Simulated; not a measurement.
Sr3ScB3O9: 11B NMR of the central transition

Cell: a COD entry whose atoms were relaxed with PBE, the cell held.

Space group R-3:H (No. 148); a = 12.1350, c = 9.1840 Å, γ = 120.00°.

```csv
site,Wyckoff,site symmetry,x,y,z
Sr,18f,1,0.7070,0.8038,0.6419
Sc7,3b,-3.,0.0000,0.0000,0.5000
Sc8,3a,-3.,0.0000,0.0000,0.0000
B,18f,1,0.1936,0.1370,0.7667
O15,18f,1,0.4889,0.7009,0.5277
O21,18f,1,0.6718,0.5984,0.5189
O27,18f,1,0.0528,0.1652,0.3807
```

One atom of each set is listed; the run and its k-mesh use a cell of 32 atoms with edges of 7.65, 7.65, 7.65 Å.

Method: Kohn–Sham DFT, PBE, plane waves and PAW, scalar-relativistic, 420 eV cutoff, Γ-centred 3×3×3 k-points, Fermi–Dirac smearing 0.02 eV.

11B has I = 3/2 and Q = 40.59 mb (Pyykkö 2018); at 21.1 T its Larmor frequency is ν₀ = 288.3 MHz. Only the quadrupole interaction is simulated: positions count from each site's isotropic chemical shift, and J coupling is left out, as are shift anisotropy and dipolar coupling, which fast spinning averages.

Q: Simulate the second-order pattern (fast magic-angle spinning, Gaussian broadening 0.06 kHz) of site B (3 O at 1.37–1.39 Å).

A: The calculation gives C_Q = 2.51 MHz and η = 0.17, so ν_Q = 1.26 MHz and the centre of gravity lies at -1.92 ppm (-0.552 kHz).

(offset (kHz), height): (-1.435, 0), (-1.390, 2), (-1.346, 6), (-1.301, 7), (-1.257, 7), (-1.213, 8), (-1.168, 8), (-1.124, 8), (-1.079, 8), (-1.035, 9), (-0.991, 9), (-0.946, 18), (-0.902, 44), (-0.857, 65), (-0.813, 87), (-0.769, 77), (-0.724, 62), (-0.680, 56), (-0.635, 54), (-0.591, 52), (-0.547, 52), (-0.502, 53), (-0.458, 55), (-0.413, 59), (-0.369, 65), (-0.325, 79), (-0.280, 100), (-0.236, 92), (-0.191, 71), (-0.147, 44), (-0.103, 9), (-0.058, 0)

At B V_zz stands upright on the plane through its three neighbours (within 1°).

The relaxation (6 steps) took 2.6 min of wall time (2.6 min of CPU time) and 0.83 GiB at its peak, on 1 thread of Arm Neoverse V1 (aarch64; 8 cores open to the job, memory cap 3.0 GiB, no GPU), a shared host with a load of 0.3 a core.
